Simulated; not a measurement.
Runs of the program on CuO. The typed cell holds 4 atoms: a = 2.988 Å, b = 2.816 Å, c = 5.493 Å, α = 74.89°, β = 74.25°, γ = 66.24°. The cell comes from a database or a generator and needn't be the stable form of this composition.

| level | U | hubbard projectors | double counting | gap on the mesh (eV) | pressure (GPa) | largest force (eV/Å) |
| --- | --- | --- | --- | --- | --- | --- |
| r2SCAN+U | Cu d U = 2 eV | ortho-atomic (the default) | fll (the default) | none | (c) | 1.64 |
| r2SCAN+U | Cu d U = 4 eV | ortho-atomic (the default) | fll (the default) | none | (b) | 1.63 |
| r2SCAN+U | Cu d U = 3 eV | ortho-atomic (the default) | fll (the default) | none | -9.4 | 1.63 |
| r2SCAN+U | Cu d U = 8 eV | ortho-atomic (the default) | fll (the default) | none | -5.6 | 1.62 |
| r2SCAN+U | Cu d U = 1 eV | ortho-atomic (the default) | fll (the default) | none | -10.4 | 1.65 |
| r2SCAN+U | Cu d U = 6 eV | ortho-atomic (the default) | fll (the default) | none | -7.4 | 1.62 |
| r2SCAN+U | Cu d U = 5 eV | ortho-atomic (the default) | fll (the default) | none | (a) | 1.62 |
| r2SCAN | - | - | - | none | -10.8 | 1.65 |

Alike in all rows: task band structure; potentials or basis built-in PAW; no spin polarisation; cell all atoms moved at random, sigma 0.1 Å a component, cell strained at random, sigma 0.1; k mesh 10 × 10 × 5; cutoff (eV) 500; smearing fermi-dirac 0.05 eV.

Task: Fill in the values left out.

Result: (a) -8.1; (b) -8.8; (c) -10.0.

Caveats: the run has no spin polarisation; the PAW data sets come from PBE, with cores solved anew for the run's functional, which leaves a small shift of forces and pressure; forces of over 1 eV/Å show positions far from the minimum, so gaps and moduli don't describe the material at rest; U without spin polarisation on a metal has little footing (some runs); semilocal functionals often make such compounds metallic where correlation or magnetic order opens a gap, which also shifts bond lengths (some runs).

A gap of «none» marks a metal or a gap under the smearing width.

Wall times with 4 atoms in the input: r2SCAN band structure, 56 s; r2SCAN+U band structure (7 runs), 63 to 80 s each. They ran on 2 threads of Arm Neoverse V1. Launch command: `dft run input.yaml --threads 2 --pin off --max-ram 5632MiB --backend cpu --events-out ev --progress --plain --runs-dir out`. Each time covers all that its run computed. The hosts were shared, so the times are rough. The program was a development build.
